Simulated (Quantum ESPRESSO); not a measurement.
Write the native input for Quantum ESPRESSO 7.5 that does the following.

```yaml
Task: relaxation of cell and atoms
Functional: PBEsol
Potentials_or_basis: SSSP 1.3 efficiency PBE
Cutoff: 857 eV
Density_cutoff: 6884 eV
k_mesh: 8 × 8 × 8
Occupations: fermi-dirac, width 0.05 eV
Spin: no spin polarisation
Target_pressure: 5 GPa
Mixing_beta: 0.5
Most_SCF_iterations: 120
SCF_threshold: 6e-10 Ry
Most_ionic_steps: 40
Forc_conv_thr: 0.0004 Ry/bohr
Etot_conv_thr: 1e-05 Ry
Ion_dynamics: bfgs
Cell_dynamics: bfgs
Press_conv_thr: 0.3 kbar
```

Crystal: CaF2 (Fluorite).

```xyz
3
Lattice="0.0000 2.7310 2.7310 2.7310 0.0000 2.7310 2.7310 2.7310 0.0000" Properties=species:S:1:pos:R:3 pbc="T T T"
Ca    0.0000    0.0000    0.0000
F     4.0965    4.0965    4.0965
F     1.3655    1.3655    1.3655
```

The input as run:

pw.in

```
&CONTROL
  calculation = 'vc-relax'
  prefix = 'pwscf'
  outdir = './tmp'
  pseudo_dir = './pseudo'
  tprnfor = .true.
  tstress = .true.
  disk_io = 'low'
  nstep = 40
  forc_conv_thr = 0.0004
  etot_conv_thr = 1d-05
/
&SYSTEM
  ibrav = 0
  nat = 3
  ntyp = 2
  ecutwfc = 63
  ecutrho = 506
  nbnd = 19
  input_dft = 'pbesol'
  occupations = 'smearing'
  smearing = 'fd'
  degauss = 0.00367493
/
&ELECTRONS
  conv_thr = 6d-10
  electron_maxstep = 120
  mixing_beta = 0.5
/
&IONS
  ion_dynamics = 'bfgs'
/
&CELL
  cell_dynamics = 'bfgs'
  press = 50
  press_conv_thr = 0.3
/
ATOMIC_SPECIES
Ca    40.0780 Ca_pbe_v1.uspp.F.UPF
F     18.9984 f_pbe_v1.4.uspp.F.UPF
CELL_PARAMETERS angstrom
   0.0000000000    2.7310000000    2.7310000000
   2.7310000000    0.0000000000    2.7310000000
   2.7310000000    2.7310000000    0.0000000000
ATOMIC_POSITIONS angstrom
Ca     0.0000000000    0.0000000000    0.0000000000
F      4.0965000000    4.0965000000    4.0965000000
F      1.3655000000    1.3655000000    1.3655000000
K_POINTS automatic
8 8 8 0 0 0
```

Potentials or basis: SSSP 1.3 efficiency PBE.

Command:

```bash
$ OMP_NUM_THREADS=1 pw.x -in pw.in > pw.out
```

It gave:

| Item | Value |
| --- | --- |
| Relaxed volume | 12.63 Å³/atom |
| Relaxed cell | a = 3.770 Å, b = 3.770 Å, c = 3.770 Å, α = 60.00°, β = 60.00°, γ = 60.00° |
| Space group after relaxing (to 0.05 Å) | Fm-3m (No. 225) |
| Energy change on relaxing (the enthalpy is what falls) | +8.4 meV/atom |
| Ionic steps | 5 |
| Pressure after relaxing | 5.0 GPa |
| Band gap on the k mesh | 7.49 eV, indirect (least direct gap 7.76 eV) |

Caveat: the potentials were made for another functional, which shifts forces and pressure.

It took 2.2 min on 1 thread of Arm Neoverse V1, on a shared host, peak memory 0.25 GiB.
